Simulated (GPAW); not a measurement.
# WC (Qusongite) (P-6m2) in GPAW: relaxation of cell and atoms with BLYP+D3(BJ)

Aim: the relaxation of cell and atoms of WC (Qusongite) with BLYP+D3(BJ).

Everything below comes from runs of GPAW 26.7.0. Logs are shortened: lines on timing, memory, paths and dates and some standing lists are left out, and cuts for length are marked. The log counts tension as positive stress, the text compression.

## Step 1: Starting point

Symmetry: P-6m2, No. 187, hexagonal system. Conventional cell: a = 2.907 Å, b = 2.907 Å, c = 2.837 Å, α = 90.00°, β = 90.00°, γ = 120.00°. W (site symmetry -6m2) is surrounded by 6 C at 2.20 Å. Around C (site symmetry -6m2) lie 6 W at 2.20 Å.

## Step 2: Relaxation of cell and atoms, BLYP+D3(BJ)

Input file run.py:

```python
from ase.calculators.mixing import SumCalculator
from ase.filters import FrechetCellFilter
from ase.io import read, write
from ase.optimize import LBFGS
from dftd3.ase import DFTD3
from gpaw import GPAW, PW, setup_paths

setup_paths.insert(0, '.')

atoms = read('POSCAR')

calc = GPAW(mode=PW(800),
            xc='BLYP',
            kpts={'size': (10, 10, 9), 'gamma': True},
            occupations={'name': 'fermi-dirac', 'width': 0.05},
            nbands=19,
            convergence={'density': 1e-05, 'forces': 0.0001},
            eigensolver='davidson',
            maxiter=150,
            txt='gpaw.txt')
atoms.calc = SumCalculator([calc, DFTD3(method='blyp', damping='d3bj')])
opt = LBFGS(FrechetCellFilter(atoms), trajectory='relax.traj', logfile='-')
done = opt.run(fmax=0.05, steps=100)
calc.write('gs.gpw')
write('result.traj', atoms)
print('Converged:', done)
print('Cell:', atoms.cell.cellpar().round(4))
print('Volume:', round(atoms.get_volume(), 4))
print(atoms.get_scaled_positions().round(5))
```

Input file POSCAR:

```
WC
1.0
    2.9065000000      0.0000000000      0.0000000000
   -1.4532500000      2.5171028361      0.0000000000
    0.0000000000      0.0000000000      2.8366000000
W C
1 1
Direct
    0.0000000000      0.0000000000      0.0000000000
    0.6666666667      0.3333333333      0.5000000000
```

Potentials or basis: PAW data sets generated in the run's folder for this functional, pw.

The run is started by

```sh
$ gpaw-setup -f BLYP C W
$ OMP_NUM_THREADS=1 python run.py
```

gpaw.txt:

```text
__  _  _
 | _ |_)|_||  |
 |__||  | ||/\| - 26.7.0

Input parameters:
  mode=PW(ecut=800.0),
  convergence={'density': 1e-05, 'forces': 0.0001},
  eigensolver=Davidson(niter=2),
  kpts=MonkhorstPack(size=(10, 10, 9), gamma=True),
  maxiter=150,
  nbands=19,
  occupations=Occupations(name='fermi-dirac', width=0.05),
  xc=XC(name='BLYP')

Diagonalizing LCAO Hamiltonian
Converting LCAO to pw mode

           C

       W

Atoms  # Å, Bohr magnetons
|   | symbol |        x |        y |        z |    initial magnetic moments |
|---|--------|----------|----------|----------|-----------------------------|
| 0 |      W | 0.000000 | 0.000000 | 0.000000 | ( 0.0000,  0.0000,  0.0000) |
| 1 |      C | 1.453250 | 0.839034 | 1.418300 | ( 0.0000,  0.0000,  0.0000) |

Unit cell  # Å
| periodic |         x |        y |        z |  lengths |     angles |
|----------|-----------|----------|----------|----------|------------|
|      yes |  2.906500 | 0.000000 | 0.000000 | 2.906500 |  90.000000 |
|      yes | -1.453250 | 2.517103 | 0.000000 | 2.906500 |  90.000000 |
|      yes |  0.000000 | 0.000000 | 2.836600 | 2.836600 | 120.000000 |

Number of symmetries: 12
Symmetry operations  # r_c * U_cc + t_c -> r_c
|    | kind |            matrix            |
|----|------|------------------------------|
|  0 |  σ   |  1, 1, 0,  0,-1, 0,  0, 0, 1 |
|  1 |  C2  |  1, 1, 0,  0,-1, 0,  0, 0,-1 |
|  2 |  E   |  1, 0, 0,  0, 1, 0,  0, 0, 1 |
|  3 |  σ   |  1, 0, 0,  0, 1, 0,  0, 0,-1 |
|  4 |  C3  |  0, 1, 0, -1,-1, 0,  0, 0, 1 |
|  5 |  S3  |  0, 1, 0, -1,-1, 0,  0, 0,-1 |
|  6 |  σ   |  0,-1, 0, -1, 0, 0,  0, 0, 1 |
|  7 |  C2  |  0,-1, 0, -1, 0, 0,  0, 0,-1 |
|  8 |  σ   | -1, 0, 0,  1, 1, 0,  0, 0, 1 |
|  9 |  C2  | -1, 0, 0,  1, 1, 0,  0, 0,-1 |
| 10 |  C3  | -1,-1, 0,  1, 0, 0,  0, 0, 1 |
| 11 |  S3  | -1,-1, 0,  1, 0, 0,  0, 0,-1 |
[... 123 lines left out ...]
xc functional:
  name: BLYP with 2 nearest neighbor stencil

convergence criteria:
- Maximum integral of absolute [dens]ity change: 1e-05 electrons / valence electron
- Maximum change in the atomic [forces] across last 2 cycles: 0.0001 eV/Ang OR
Maximum error relative to the maximum force is below inf
- Maximum [total energy] change in last 3 cyles: 0.0005 eV / valence electron
- Maximum integral of absolute [eigenst]ate change: 4e-08 eV^2 / valence electron
maximum number of iterations: 150

SCF iterations
|iter     | |      energy | eigst |  dens |force |
|---------|-|-------------|-------|-------|------|
|iter:   1| |  -20.400325 | -0.15 |       |      |
|iter:   2| |  -19.857358 | -2.28 | -0.90 |      |
|iter:   3| |  -18.674701 | -1.60 | -0.97 |      |
|iter:   4| |  -18.681228 | -3.56 | -1.69 |      |
|iter:   5| |  -18.691418 | -3.40 | -1.89 |      |
|iter:   6| |  -18.691440 | -5.20 | -2.97 |      |
|iter:   7| |  -18.691443c| -6.29 | -3.49 |      |
|iter:   8| |  -18.691443c| -7.87c| -4.30 |      |
|iter:   9| |  -18.691443c| -8.79c| -4.83 |      |
|iter:  10| |  -18.691443c| -9.91c| -5.67c|      |
|iter:  11| |  -18.691443c|-11.51c| -6.47c|-16.53c|

Converged in 11 steps
Energy contributions relative to reference atoms: (reference = -439826.500658)

Energy contributions:
  Kinetic:          25.590926
  Coulomb:         -26.294643
  Zero:              0.008260
  External:          0.000000
  Xc:              -17.994909
  Entropy:          -0.002152
  Spinorbit:         0.000000
  ----------------------------
  Free energy:     -18.692519
  Extrapolated:    -18.691443
[... 26 lines left out ...]
No gap
No difference between direct/indirect transitions

Stress tensor  # eV/Ang^3
|         x |         y |         z |
|-----------|-----------|-----------|
| -0.103874 | -0.000000 |  0.000000 |
|  0.000000 | -0.103874 |  0.000000 |
|  0.000000 |  0.000000 | -0.092372 |

Forces  # eV/Ang
|        x |       y |       z |
|----------|---------|---------|
| -0.00000 | 0.00000 | 0.00000 |  # W    0
| -0.00000 | 0.00000 | 0.00000 |  # C    1

Interpolating wave functions to new cell

           C

       W

Atoms  # Å, Bohr magnetons
|   | symbol |         x |        y |         z |    initial magnetic moments |
|---|--------|-----------|----------|-----------|-----------------------------|
| 0 |      W | -0.000000 | 0.000000 | -0.000000 | ( 0.0000,  0.0000,  0.0000) |
| 1 |      C |  1.452801 | 0.838775 |  1.416997 | ( 0.0000,  0.0000,  0.0000) |

Unit cell  # Å
| periodic |         x |        y |        z |  lengths |     angles |
|----------|-----------|----------|----------|----------|------------|
|      yes |  2.905602 | 0.000000 | 0.000000 | 2.905602 |  90.000000 |
|      yes | -1.452801 | 2.516325 | 0.000000 | 2.905602 |  90.000000 |
|      yes |  0.000000 | 0.000000 | 2.833994 | 2.833994 | 120.000000 |

Number of symmetries: 12
Symmetry operations  # r_c * U_cc + t_c -> r_c
|    | kind |            matrix            |
|----|------|------------------------------|
|  0 |  σ   |  1, 1, 0,  0,-1, 0,  0, 0, 1 |
|  1 |  C2  |  1, 1, 0,  0,-1, 0,  0, 0,-1 |
|  2 |  E   |  1, 0, 0,  0, 1, 0,  0, 0, 1 |
|  3 |  σ   |  1, 0, 0,  0, 1, 0,  0, 0,-1 |
|  4 |  C3  |  0, 1, 0, -1,-1, 0,  0, 0, 1 |
|  5 |  S3  |  0, 1, 0, -1,-1, 0,  0, 0,-1 |
|  6 |  σ   |  0,-1, 0, -1, 0, 0,  0, 0, 1 |
|  7 |  C2  |  0,-1, 0, -1, 0, 0,  0, 0,-1 |
|  8 |  σ   | -1, 0, 0,  1, 1, 0,  0, 0, 1 |
|  9 |  C2  | -1, 0, 0,  1, 1, 0,  0, 0,-1 |
| 10 |  C3  | -1,-1, 0,  1, 0, 0,  0, 0, 1 |
| 11 |  S3  | -1,-1, 0,  1, 0, 0,  0, 0,-1 |
[... 123 lines left out ...]
xc functional:
  name: BLYP with 2 nearest neighbor stencil

convergence criteria:
- Maximum integral of absolute [dens]ity change: 1e-05 electrons / valence electron
- Maximum change in the atomic [forces] across last 2 cycles: 0.0001 eV/Ang OR
Maximum error relative to the maximum force is below inf
- Maximum [total energy] change in last 3 cyles: 0.0005 eV / valence electron
- Maximum integral of absolute [eigenst]ate change: 4e-08 eV^2 / valence electron
maximum number of iterations: 150

SCF iterations
|iter     | |      energy | eigst |  dens |force |
|---------|-|-------------|-------|-------|------|
|iter:   1| |  -18.688266 |       |       |      |
|iter:   2| |  -18.688254 | -6.15 | -3.18 |      |
|iter:   3| |  -18.688209c| -5.66 | -3.22 |      |
|iter:   4| |  -18.688212c| -7.31 | -3.97 |      |
|iter:   5| |  -18.688212c| -8.16c| -4.28 |      |
|iter:   6| |  -18.688212c| -8.41c| -4.57 |      |
|iter:   7| |  -18.688212c| -9.89c| -5.58c|      |
|iter:   8| |  -18.688212c|-11.58c| -6.11c|-16.18c|

Converged in 8 steps
Energy contributions relative to reference atoms: (reference = -439826.500658)

Energy contributions:
  Kinetic:          25.972645
  Coulomb:         -26.617457
  Zero:              0.008231
  External:          0.000000
  Xc:              -18.050548
  Entropy:          -0.002166
  Spinorbit:         0.000000
  ----------------------------
  Free energy:     -18.689295
  Extrapolated:    -18.688212
[... 26 lines left out ...]
No gap
No difference between direct/indirect transitions

Stress tensor  # eV/Ang^3
|         x |         y |         z |
|-----------|-----------|-----------|
| -0.106962 |  0.000000 |  0.000000 |
|  0.000000 | -0.106962 |  0.000000 |
|  0.000000 |  0.000000 | -0.098841 |

Forces  # eV/Ang
|        x |        y |       z |
|----------|----------|---------|
| -0.00000 |  0.00000 | 0.00000 |  # W    0
|  0.00000 | -0.00000 | 0.00000 |  # C    1

Interpolating wave functions to new cell

           C

       W

Atoms  # Å, Bohr magnetons
|   | symbol |         x |        y |        z |    initial magnetic moments |
|---|--------|-----------|----------|----------|-----------------------------|
| 0 |      W | -0.000000 | 0.000000 | 0.000000 | ( 0.0000,  0.0000,  0.0000) |
| 1 |      C |  1.452503 | 0.838603 | 1.415715 | ( 0.0000,  0.0000,  0.0000) |

Unit cell  # Å
| periodic |         x |         y |         z |  lengths |     angles |
|----------|-----------|-----------|-----------|----------|------------|
|      yes |  2.905005 |  0.000000 |  0.000000 | 2.905005 |  90.000000 |
|      yes | -1.452503 |  2.515808 | -0.000000 | 2.905005 |  90.000000 |
|      yes |  0.000000 | -0.000000 |  2.831429 | 2.831429 | 120.000000 |

Number of symmetries: 12
Symmetry operations  # r_c * U_cc + t_c -> r_c
|    | kind |            matrix            |
|----|------|------------------------------|
|  0 |  σ   |  1, 1, 0,  0,-1, 0,  0, 0, 1 |
|  1 |  C2  |  1, 1, 0,  0,-1, 0,  0, 0,-1 |
|  2 |  E   |  1, 0, 0,  0, 1, 0,  0, 0, 1 |
|  3 |  σ   |  1, 0, 0,  0, 1, 0,  0, 0,-1 |
|  4 |  C3  |  0, 1, 0, -1,-1, 0,  0, 0, 1 |
|  5 |  S3  |  0, 1, 0, -1,-1, 0,  0, 0,-1 |
|  6 |  σ   |  0,-1, 0, -1, 0, 0,  0, 0, 1 |
|  7 |  C2  |  0,-1, 0, -1, 0, 0,  0, 0,-1 |
|  8 |  σ   | -1, 0, 0,  1, 1, 0,  0, 0, 1 |
|  9 |  C2  | -1, 0, 0,  1, 1, 0,  0, 0,-1 |
| 10 |  C3  | -1,-1, 0,  1, 0, 0,  0, 0, 1 |
| 11 |  S3  | -1,-1, 0,  1, 0, 0,  0, 0,-1 |
[... 123 lines left out ...]
xc functional:
  name: BLYP with 2 nearest neighbor stencil

convergence criteria:
- Maximum integral of absolute [dens]ity change: 1e-05 electrons / valence electron
- Maximum change in the atomic [forces] across last 2 cycles: 0.0001 eV/Ang OR
Maximum error relative to the maximum force is below inf
- Maximum [total energy] change in last 3 cyles: 0.0005 eV / valence electron
- Maximum integral of absolute [eigenst]ate change: 4e-08 eV^2 / valence electron
maximum number of iterations: 150

SCF iterations
|iter     | |      energy | eigst |  dens |force |
|---------|-|-------------|-------|-------|------|
|iter:   1| |  -18.685363 |       |       |      |
|iter:   2| |  -18.685354 | -6.05 | -3.23 |      |
|iter:   3| |  -18.685320c| -5.73 | -3.27 |      |
|iter:   4| |  -18.685322c| -7.38 | -3.97 |      |
|iter:   5| |  -18.685322c| -8.13c| -4.28 |      |
|iter:   6| |  -18.685322c| -8.45c| -4.57 |      |
|iter:   7| |  -18.685322c| -9.89c| -5.52c|      |
|iter:   8| |  -18.685322c|-11.49c| -6.13c|-16.18c|

Converged in 8 steps
Energy contributions relative to reference atoms: (reference = -439826.500658)

Energy contributions:
  Kinetic:          26.304216
  Coulomb:         -26.897620
  Zero:              0.008188
  External:          0.000000
  Xc:              -18.099016
  Entropy:          -0.002180
  Spinorbit:         0.000000
  ----------------------------
  Free energy:     -18.686412
  Extrapolated:    -18.685322
[... 26 lines left out ...]
No gap
No difference between direct/indirect transitions

Stress tensor  # eV/Ang^3
|         x |         y |         z |
|-----------|-----------|-----------|
| -0.109393 |  0.000000 |  0.000000 |
|  0.000000 | -0.109393 |  0.000000 |
|  0.000000 |  0.000000 | -0.105014 |

Forces  # eV/Ang
|        x |        y |       z |
|----------|----------|---------|
|  0.00000 | -0.00000 | 0.00000 |  # W    0
| -0.00000 |  0.00000 | 0.00000 |  # C    1

# Writing to gs.gpw (mode='')
```

Run time: 49 s. Hardware: 1 thread of Arm Neoverse V1, shared host; peak memory 0.23 GiB.

Results:

```yaml
Free_energy: -20.8413 eV
Relaxed_volume: 10.35 Å³/atom
Relaxed_cell: a = 2.905 Å, b = 2.905 Å, c = 2.831 Å, α = 90.00°, β = 90.00°, γ = 120.00°
Space_group_after_relaxing_to_0.05_Å: P-6m2 (No. 187)
Energy_gained_by_relaxing: 0.1 meV/atom
Ionic_steps: 3
Pressure_after_relaxing: 0.1 GPa
Band_gap_on_the_k_mesh: none (metal or under the smearing width)
Dispersion_energy_per_atom: -1.077 eV
```

The path:
| step | energy change (eV) | largest force (eV/Å) | pressure (GPa) | volume (Å³) |
| --- | --- | --- | --- | --- |
| 1 | 0.0000 | 0.0000 | -1.11 | 20.75 |
| 2 | -0.0002 | 0.0000 | -0.49 | 20.72 |
| 3 | -0.0002 | 0.0000 | 0.05 | 20.69 |

Final structure:
```cif
data_structure
_symmetry_space_group_name_H-M 'P 1'
_symmetry_Int_Tables_number 1
_cell_length_a 2.9050
_cell_length_b 2.9050
_cell_length_c 2.8314
_cell_angle_alpha 90.000
_cell_angle_beta 90.000
_cell_angle_gamma 120.000
_cell_volume 20.69
loop_
_atom_site_label
_atom_site_type_symbol
_atom_site_fract_x
_atom_site_fract_y
_atom_site_fract_z
_atom_site_occupancy
W1 W 0.00000 0.00000 0.00000 1
C1 C 0.66667 0.33333 0.50000 1
```

Levels at points of the mesh, in eV from the Fermi level:
```
           k point  band 5  band 6  band 7  band 8  band 9  band 10  band 11  band 12  band 13  band 14
(0.00, 0.00, 0.00)  -14.28   -4.21   -3.33   -3.33    0.09     3.20     3.20     5.56     5.56     6.57
(0.50, 0.50, 0.00)  -11.03   -6.86   -3.61   -3.46   -0.48     2.33     4.48     4.80     6.87     9.98
```

Caveat: the real-space grid changes only in steps as the cell moves; pairwise dispersion overbinds metals, which lowers pressure and volume. Spin-orbit coupling is left out, which matters for the levels of W.
